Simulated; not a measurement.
Runs of the program on YSi. Symmetry: Cmcm, No. 63, orthorhombic system. Conventional cell: a = 4.287 Å, b = 10.568 Å, c = 3.834 Å, α = 90.00°, β = 90.00°, γ = 90.00°. Y (site symmetry m2m) is surrounded by 7 Si at 2.96 to 3.13 Å. Si (site symmetry m2m) has 2 Si at 2.49 Å as nearest neighbours. The cell is a database's computed one.

| task | level | U | cell | k mesh | points for each segment of the path | hubbard projectors | double counting | mesh quality | gap on the mesh (eV) | pressure (GPa) | relaxed volume (Å³/atom) | largest force (eV/Å) |
| --- | --- | --- | --- | --- | --- | --- | --- | --- | --- | --- | --- | --- |
| relaxation of cell and atoms | PBEsol+D4 | - | relaxed | 7 × 7 × 7 | - | - | - | not flagged | - | 0.0 | 20.74 | - |
| band structure | HSEsol | - | as given | 4 × 4 × 4 | 4 | - | - | coarse | none | - | - | 0.12 |
| relaxation of cell and atoms | BLYP+D4 | - | relaxed | 7 × 7 × 7 | - | - | - | not flagged | - | 0.0 | 21.42 | - |
| relaxation of cell and atoms | PBEsol+U | Y d U = 8 eV | relaxed | 7 × 7 × 7 | - | ortho-atomic (the default) | fll (the default) | not flagged | none | 0.0 | (b) | 0.01 |
| relaxation of cell and atoms | PBEsol+U | Y d U = 3 eV | relaxed | 7 × 7 × 7 | - | ortho-atomic (the default) | fll (the default) | not flagged | none | 0.0 | (a) | - |

Alike in all rows: potentials or basis built-in PAW; no spin polarisation; cutoff (eV) 420; smearing fermi-dirac 0.05 eV.

Fill in the values left out.

(a) 21.93; (b) 26.44.

Caveats: some runs use coarse meshes; the PAW data sets come from PBE, with cores solved anew for the run's functional, which leaves a small shift of forces and pressure; the plane-wave basis is chosen anew once the cell has moved, so the energies of steps on either side of that aren't comparable (some runs); U without spin polarisation on a metal has little footing (some runs); the U is typed as a test and isn't derived for this compound (some runs); the potentials were made for another functional, which shifts forces and pressure (some runs); the volume moved by over 15 % (some runs).

A k mesh can miss the band edges, and the runs leave out spin-orbit coupling on Y.

A gap of «none» marks a metal or a gap under the smearing width.

Not every run made on this cell is shown here.

Wall-clock times with 4 atoms in the input: PBEsol+D4 cell relaxation, 11 s; BLYP+D4 cell relaxation, 12 s; PBEsol+U cell relaxation (2 runs), 8.9 to 21 s each; HSEsol band structure, 2.4 min. They ran on 2 threads of various AMD EPYC and Intel Xeon processors. Launch command: `dft run input.yaml --threads 2 --pin off --max-ram 5632MiB --backend cpu --events-out ev --progress --plain --runs-dir out`. Each time covers all that its run computed. The hosts were shared with other jobs. The program was a development build.
